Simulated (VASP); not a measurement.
AlH3O3, 28 atoms in the cell. The typed cell holds 28 atoms: a = 5.078 Å, b = 5.136 Å, c = 7.251 Å, α = 90.00°, β = 90.00°, γ = 90.00°. The cell comes from a database or a generator and needn't be the stable form of this composition.

| Quantity | Value |
| --- | --- |
| Program | VASP 6.6.1 |
| Task | single point |
| Functional | PBE |
| Potentials or basis | VASP PAW PBE potentials, release 64 (Al, H, O) |
| Cutoff | 520 eV |
| k mesh | 2 × 2 × 1 |
| Occupations | fermi-dirac, width 0.05 eV |
| Spin | no spin polarisation |
| Dipole correction | no |
| Further INCAR settings | LREAL = Auto; ALGO = Normal; EDIFF = 1e-06; NBANDS = 68 |

Potentials or basis: VASP PAW PBE potentials, release 64 (Al, H, O).

Launch:

```bash
$ cat potpaw_PBE.64/Al/POTCAR potpaw_PBE.64/H/POTCAR potpaw_PBE.64/O/POTCAR > POTCAR
$ mpirun -np 1 vasp_std > vasp.out
```

Hardware: 1 thread of Intel(R) Xeon(R) 6975P-C (Granite Rapids) (shared host).

How long does it take, and how much memory?

Run time: 53 s on 1 thread of Intel(R) Xeon(R) 6975P-C (Granite Rapids) (shared host), peak memory 0.28 GiB. Counts: scf iterations 16, k points 4.
